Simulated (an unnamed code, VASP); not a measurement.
# HgTe in VASP and in the unnamed code

```
CELL_PARAMETERS angstrom
0.00000 3.18000 3.18000
3.18000 0.00000 3.18000
3.18000 3.18000 0.00000
ATOMIC_POSITIONS crystal
Hg 0.00000 0.00000 0.00000
Te 0.50000 0.50000 0.50000
```

Measurements of this composition are mostly on another form, of space group No. 216.

Alike in both runs: task relaxation of cell and atoms; functional LDA; k mesh 7 × 7 × 7; occupations fermi-dirac, width 0.05 eV; no spin polarisation.

|  | VASP | unnamed code |
| --- | --- | --- |
| version | VASP 6.6.1 | unnamed code |
| potentials or method | VASP PAW LDA potentials, release 64 (Hg, Te) | unnamed-code PAW |
| plane-wave cutoff (eV) | 600 | 420 |
| valence electrons in the cell | 18 | 36 |

The unnamed code gave:

- gap on the k mesh at the Fermi level, each at its own relaxed structure (eV): none
- relaxed volume (Å³/atom): 26.21
- relaxed cell length with the largest relative difference (Å): 4.201
- energy change over the relaxation (meV/atom): -182

Question: Which values does VASP return?

Answer: gap on the k mesh at the Fermi level, each at its own relaxed structure (eV): none; relaxed volume (Å³/atom): 26.38; relaxed cell length with the largest relative difference (Å): 4.210; energy change over the relaxation (meV/atom): -171.

A gap of «none» marks a metal or a gap that the smearing closes. The two sets of potentials don't hold the same shells in valence.

Caveats: the volume moved by over 15 %; the volume moved by -18 % from the deposited cell, more than functionals usually miss (VASP); the plane-wave basis is chosen anew once the cell has moved, so the energies of steps on either side of that aren't comparable (unnamed code); the volume moved by -19 % from the deposited cell, more than functionals usually miss (unnamed code); the PAW data sets come from PBE, with cores solved anew for the run's functional, which leaves a small shift of forces and pressure (unnamed code). LDA usually gives volumes a few per cent too small. The runs have no spin-orbit coupling, so splittings on Hg, Te are missing.

Cost of the runs:

- unnamed code: 6.2 s of wall time on 2 threads of an Arm Neoverse V1, started by `dft run input.yaml --threads 2 --pin off --max-ram 5632MiB --backend cpu --events-out ev --progress --plain --runs-dir out`.

Each run was timed once on a host shared with other jobs, which can slow it. The unnamed code's time covers its whole relaxation, of 6 steps. The unnamed code was a development build. These times show the scale of the cost.
